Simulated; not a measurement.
# Nb2O5 (C2), random displacements

Computed with DFT PBEsol, scalar-relativistic, plane waves, PAW. Cutoff 420 eV, Γ-centred 8×8×6 k-points, Gaussian smearing of 0.05 eV. No spin polarisation. Energies are free energies at this smearing, counted from the undisturbed cell; pressure is positive in compression.

Zero of the scan (relaxed at this level; it needn't be the usual structure):

```
CELL_PARAMETERS angstrom
2.98075 -2.54495 0.00800
2.98075 2.54495 0.00800
-2.68696 0.00000 5.07490
ATOMIC_POSITIONS crystal
Nb 0.76627 0.85137 0.70738
Nb 0.14863 0.23373 0.29262
O 0.72293 0.27707 0.50000
O 0.21809 0.63755 0.65087
O 0.11214 0.24251 0.95965
O 0.75749 0.88786 0.04035
O 0.36245 0.78191 0.34913
```

The atoms are displaced (Å, in the unstrained cell):

```csv
atom,ux,uy,uz
Nb1,-0.001,-0.036,-0.090
Nb2,0.062,0.130,0.026
O3,-0.022,-0.018,-0.031
O4,-0.035,-0.006,-0.028
O5,-0.067,0.015,-0.065
O6,0.047,-0.049,0.074
O7,0.017,-0.037,0.114
```

Strain (Voigt, engineering shear): (-0.0101, 0.0064, -0.0007, 0.0107, 0.0144, 0.0117).

What are the energy change, the stress and the forces?

ΔE = 121.2 meV/atom; stress (xx, yy, zz, yz, xz, xy; compression positive) (11.55, 2.07, 4.07, 2.40, -1.00, -3.70) GPa; gap on the mesh 1.52 eV.
```tsv
atom	Fx (eV/Å)	Fy	Fz
Nb1	-0.35	0.33	4.26
Nb2	-1.57	-2.82	-2.68
O3	0.31	0.53	-0.08
O4	0.55	-0.29	1.54
O5	1.81	0.36	0.56
O6	-0.69	0.24	-0.60
O7	-0.06	1.64	-3.00
```

Cost: 1 run of about 1 core-minutes, on Intel Xeon Platinum 8259CL (Skylake/Cascade Lake) (shared hosts).